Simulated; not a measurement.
A series in volume ratio on LaH₃

All results are calculated. Plane-wave density functional theory, PAW datasets, Gaussian smearing 0.05 eV: equation of state, the given cell scaled in volume with shape and atoms relaxed at each volume.

The cell before it is scaled or strained:
```
LaH3
1.0
     -1.9684     1.9684     2.7861
      1.9684    -1.9684     2.7861
      1.9684     1.9684    -2.7861
H La
3 1
Direct
  0.75000 0.25000 0.50000
  0.25000 0.75000 0.50000
  0.50000 0.50000 0.00000
  0.00000 0.00000 0.00000
```

Settings of every row: paw set soft_2; functional PBE; spin treatment none; moment partition spheres; spin axis none; wave cutoff 420 eV; k mesh 12x12x12; symmetry use detected.

Atom hubbard u: 0 on all atoms.

Limits: the cell comes from a prototype or a list of computed structures and needn't be the stable phase.

```
row  volume ratio  V (Å³/atom)  pressure (GPa)  energy above given cell (meV per atom)
  1         0.945       10.201           4.953                                    8.76
  2          0.96       10.363           3.468                                    4.52
  3          0.98       10.579           1.649                                    1.09
  4             1       10.795          -0.001                                       0
  5          1.02       11.011            -1.5                                    1.02
  6          1.04       11.226          -2.862                                    3.98
  7          1.07        11.55               ?                                       ?
  8           1.1       11.874          -6.242                                   22.71
```

Question: what pressure and energy above given cell should row 7 give?

Worked fit of pressure. Take u = (V_r/V)^(2/3) − 1 with V_r = 10.795 Å³ an atom, which is twice the finite (Eulerian) strain; such expansions in the strain, on which the Birch-Murnaghan equation of state is built, carry the rest volume and the bulk modulus. The shown rows have u = 0.03845, 0.0276, 0.01357, 0, -0.01312, -0.02576, -0.06154. Least squares give pressure = −0.0001 + 118.211 × u + 273.07 × u² GPa; a straight line predicts inner rows, each left out in turn, worse (root mean square 0.26 against 0.0045 GPa). The rows lie off it by 0.004, -0.003, -0.005, -0.001, 0.004, 0.002, -0.001 (root mean square 0.0032 GPa). The pressure vanishes at u = 0.0000, or V = 10.79 Å³ an atom, and there the bulk modulus with shape and atoms relaxed is B = −V dP/dV = (2/3)(1 + u) dP/du = 78.8 GPa. The withheld row has u = -0.04407, so the fit gives −0.0001 + 118.211 × (-0.04407) + 273.07 × (-0.04407)² = -4.679 GPa.

The calculation gave -4.674 GPa. The fit lies 0.005 GPa (0.045 % of the column's range) below it; its largest miss of a shown row is 0.005 GPa.

Worked fit of energy above given cell. Take u = (V_r/V)^(2/3) − 1 with V_r = 10.795 Å³ an atom, which is twice the finite (Eulerian) strain; such expansions in the strain, on which the Birch-Murnaghan equation of state is built, carry the rest volume and the bulk modulus. The shown rows have u = 0.03845, 0.0276, 0.01357, 0, -0.01312, -0.02576, -0.06154. Least squares give energy above given cell = −0.009 − 1.29 × u + 5976.5 × u² meV per atom; a straight line predicts inner rows, each left out in turn, worse (root mean square 5.7 against 0.018 meV per atom). The rows lie off it by -0.02, 0.01, 0.02, 0.01, -0.02, -0.01, 0.01. Its lowest point lies at u = 0.0001, or V = 10.79 Å³ an atom, and the curvature there gives the bulk modulus with shape and atoms relaxed, B = (4/9)(1 + u)² E″(u)/V = 78.9 GPa. The withheld row has u = -0.04407, so the fit gives −0.009 − 1.29 × (-0.04407) + 5976.5 × (-0.04407)² = 11.66 meV per atom.

The calculation gave 11.64 meV per atom. The fit lies 0.02 meV per atom (0.088 % of the column's range) above it; its largest miss of a shown row is 0.02 meV per atom.

Wall time of the runs with 4 atoms in the input, where recorded: PBE fixed-volume relaxation (7 runs), 5.8 to 7.5 s each; PBE single point, 23 s. They ran on 4 threads of Intel Xeon Platinum 8259CL (Skylake/Cascade Lake). Launch command: `dft run input.yaml --threads 4 --pin off --max-ram 7168MiB --backend cpu --events-out ev --progress --plain --runs-dir out`. The times give a sense of scale, and aren't a controlled comparison. The hosts were shared, and the program was a development build.
